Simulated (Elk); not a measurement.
**Band structure of Ca**

```
Ca
1.0
     1.95603   -3.43269    0.00000
     1.95603    3.43269    0.00000
     0.00000    0.00000    6.48024
Ca
2
Cartesian
  1.9560 -2.3330 1.6201
  1.9560 2.3330 4.8602
```

Atoms are numbered in the order listed.

The cell is the one relaxed in the Materials Project (mp-1064227), not relaxed further here; entries there can be hypothetical.

The calculation used DFT, PBE, all-electron APW+lo, Dirac cores, scalar-relativistic bands with second-variational spin-orbit coupling (Elk 11.2.3 with local patches).

Sampling and basis: a Γ-centred 9×9×5 k mesh, Fermi–Dirac smearing of 0.0816 eV, R·Kmax = 8 on the mean sphere radius, lmax = 10, no spin polarisation; local orbitals for empty d or f shells were added to the species files; no run of a second program bears this one out, and levels, gaps and moments can depend on Elk's basis and start; second-variational spin–orbit splittings of p shells run somewhat low.

Points in fractions of the reciprocal vectors of this cell: Γ (0, 0, 0), Y (-0.5, 0.5, 0), C0 (-0.331, 0.669, 0), Σ0 (0.331, 0.331, 0), Z (0, 0, 0.5), A0 (0.331, 0.331, 0.5), E0 (-0.331, 0.669, 0.5), T (-0.5, 0.5, 0.5). The path runs Γ–Y–C0–Σ0–Γ–Z–A0–E0–T. Energies are in eV from the Fermi level; (×n) counts levels within 4 meV of each other, which need not be degenerate by symmetry.

**Question.** Metal or insulator at this level of theory?

**Answer.** No gap opens: metallic or semimetallic.

**Question.** Tabulate bands 16 to 23, counted from the lowest band of the run, along the path.

**Answer.** 
| k (1/Å) | point | band 16 | band 17 | band 18 | band 19 | band 20 | band 21 | band 22 | band 23 |
| --- | --- | --- | --- | --- | --- | --- | --- | --- | --- |
| 0.00 | Γ | -22.91 | -4.01 | -4.01 | -1.04 | -1.04 | -0.25 | -0.25 | 2.18 |
| 0.23 |  | -22.91 | -3.78 | -3.78 | -0.82 | -0.82 | -0.21 | -0.21 | 1.79 |
| 0.46 |  | -22.92 | -3.12 | -3.12 | -0.24 | -0.24 | -0.10 | -0.10 | 1.10 |
| 0.69 |  | -22.93 | -2.13 | -2.13 | 0.11 | 0.11 | 0.21 | 0.21 | 0.30 |
| 0.92 | Y | -22.94 | -1.11 | -1.11 | -0.75 | -0.75 | 0.28 | 0.28 | 0.42 |
| 1.10 |  | -22.94 | -0.99 | -0.99 | -0.67 | -0.67 | 0.34 | 0.34 | 0.42 |
| 1.28 |  | -22.95 | -0.67 | -0.67 | -0.48 | -0.48 | 0.30 | 0.30 | 0.49 |
| 1.46 | C0 | -22.96 | -0.25 | -0.25 | -0.23 | -0.23 | -0.19 | -0.19 | 0.59 |
| 1.72 |  | -22.94 | -0.85 | -0.85 | -0.53 | -0.53 | 0.35 | 0.35 | 0.36 |
| 1.98 |  | -22.93 | -1.10 | -1.10 | -0.66 | -0.66 | 0.22 | 0.22 | 0.38 |
| 2.25 |  | -22.94 | -0.85 | -0.85 | -0.53 | -0.53 | 0.35 | 0.35 | 0.36 |
| 2.51 | Σ0 | -22.96 | -0.25 | -0.25 | -0.23 | -0.23 | -0.19 | -0.19 | 0.59 |
| 2.78 |  | -22.94 | -1.54 | -1.54 | 0.28 | 0.28 | 0.29 | 0.29 | 0.32 |
| 3.04 |  | -22.92 | -2.83 | -2.83 | -0.05 | -0.05 | -0.01 | -0.01 | 1.02 |
| 3.31 |  | -22.91 | -3.70 | -3.70 | -0.75 | -0.75 | -0.21 | -0.21 | 1.78 |
| 3.57 | Γ | -22.91 | -4.01 | -4.01 | -1.04 | -1.04 | -0.25 | -0.25 | 2.18 |
| 3.74 |  | -22.92 | -3.89 | -3.89 | -1.57 | -1.57 | 0.21 | 0.21 | 2.10 |
| 3.90 |  | -22.92 | -3.56 | -3.56 | -2.33 | -2.33 | 0.82 | 0.82 | 1.80 |
| 4.06 | Z | -22.92 | -3.02 | -3.02 | -3.02 | -3.02 | 1.36 | 1.36 | 1.36 |
| 4.33 |  | -22.93 | -2.74 | -2.74 | -2.74 | -2.74 | 1.36 | 1.36 | 1.36 |
| 4.59 |  | -22.94 | -1.95 | -1.95 | -1.95 | -1.95 | 1.10 | 1.10 | 1.11 |
| 4.86 |  | -22.94 | -0.84 | -0.84 | -0.84 | -0.84 | 0.61 | 0.61 | 0.61 |
| 5.12 | A0 | -22.95 | 0.14 | 0.14 | 0.16 | 0.16 | 0.35 | 0.35 | 0.36 |
| 5.39 |  | -22.94 | -0.38 | -0.38 | -0.38 | -0.38 | 0.14 | 0.14 | 0.15 |
| 5.65 |  | -22.95 | -0.65 | -0.65 | -0.65 | -0.65 | 0.08 | 0.08 | 0.08 |
| 5.91 |  | -22.94 | -0.38 | -0.38 | -0.38 | -0.38 | 0.14 | 0.14 | 0.15 |
| 6.18 | E0 | -22.95 | 0.14 | 0.14 | 0.16 | 0.16 | 0.35 | 0.35 | 0.36 |
| 6.36 |  | -22.95 | -0.21 | -0.21 | -0.20 | -0.20 | 0.17 | 0.17 | 0.17 |
| 6.54 |  | -22.94 | -0.57 | -0.57 | -0.57 | -0.57 | 0.10 | 0.10 | 0.10 |
| 6.72 | T | -22.94 | -0.70 | -0.70 | -0.70 | -0.70 | 0.08 | 0.08 | 0.08 |

Run time: the Elk run behind this (2 atoms in its input) needed 2.9 min on one thread of Arm Neoverse V2. The command was `OMP_NUM_THREADS=1 elk`. The host was shared with other jobs, which can slow a run.
